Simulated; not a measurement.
**Forms of PtSe₂: one energy to predict**

The calculation used DFT PBE, scalar-relativistic, plane waves, PAW. Settings: cutoff 420 eV, Γ-centred meshes spaced at most about 0.3 Å⁻¹, and about 0.25 Å⁻¹ or finer for metals (2π included), Gaussian smearing. No spin polarisation.

Temperature and zero-point effects are left out. Rows are sorted by volume; energies count from the lowest form computed. Coordination counts Se atoms around Pt (those within 1.25 times the shortest such distance or 1.15 times the sum of covalent radii, 1.27 where that leaves under three). The table shows 6 of 10 forms computed.

| row | form | source | atoms | coordination | V (Å³/atom) | gap on mesh (eV) | ΔE (meV/atom) |
| --- | --- | --- | --- | --- | --- | --- | --- |
| 1 | I4/mcm | invented | 6 | Pt 8 | 19.5 | 0 | 636 |
| 2 | P4/mmm | invented | 3 | Pt 8 | 20.8 | 0 | ? |
| 3 | CaCl2 type, Pnnm | invented | 6 | Pt 6 | 21.4 | 0 | 188 |
| 4 | P4/nmm | invented | 6 | Pt 5 | 23.3 | 0 | 523 |
| 5 | cadmium iodide type, P-3m1 | COD | 3 | Pt 6 | 26.4 | 0.88 | 0 |
| 6 | Cmm2 | invented | 3 | Pt 4 | 26.7 | 0 | 571 |

The cell of row 2:

Space group P4/mmm (No. 123). a = 3.294 Å, b = 3.294 Å, c = 5.764 Å, α = 90.00°, β = 90.00°, γ = 90.00°
```json
{"atom": "Pt", "site": "1c", "symmetry": "4/mmm", "x": "0.5000", "y": "0.5000", "z": "0.0000"}
{"atom": "Se", "site": "2g", "symmetry": "4mm", "x": "0.0000", "y": "0.0000", "z": "0.2631"}
```

**Question.** Estimate the missing energy, and say where the row ranks.

**Answer.** 0.69 eV/atom, which puts it above row 1, the highest in the table. Counting Se atoms around Pt, row 2 has Pt 8 and the lowest form (row 5) has Pt 6.

The lowest form is a structure that the Crystallography Open Database (COD) lists.

Weakly bound directions are ill-defined at this level, which has no dispersion term (P-3m1, P4/nmm, Cmm2), and this can change margins and order among such cells. These runs have no spin–orbit coupling, which can matter for Pt. Kohn–Sham gaps at this level usually fall short of measured ones. Cells relaxed within their symmetry can be saddle points. Some candidate types were left out of the draw beforehand, so a known form may be missing.

The energies favour six-coordinate Pt: both such forms lie below the five- and four-coordinate ones, and the eight-coordinate pair is highest. This fits Pt(IV), whose low-spin d⁶ shell fills the t2g-derived levels in an octahedral field and leaves the Pt–Se antibonding eg levels empty. Eightfold coordination loses that closed subshell, and in row 2 it also stretches the Pt–Se contacts well beyond a normal bond, which probably explains much of the 0.69 eV/atom. Octahedral coordination alone does not secure a gap, since row 3 has none.

The 0.88 eV gap of the cadmium iodide form disagrees with the known semimetallic character of bulk PtSe₂. Its volume, 26.4 Å³/atom, is also far too large, which points to layers left too far apart by the missing dispersion attraction. That weakens the interlayer Se p overlap that closes the gap in the real crystal, so the value resembles that of a nearly isolated layer. The apparent density advantage of row 3 over the layered form is therefore not reliable either.
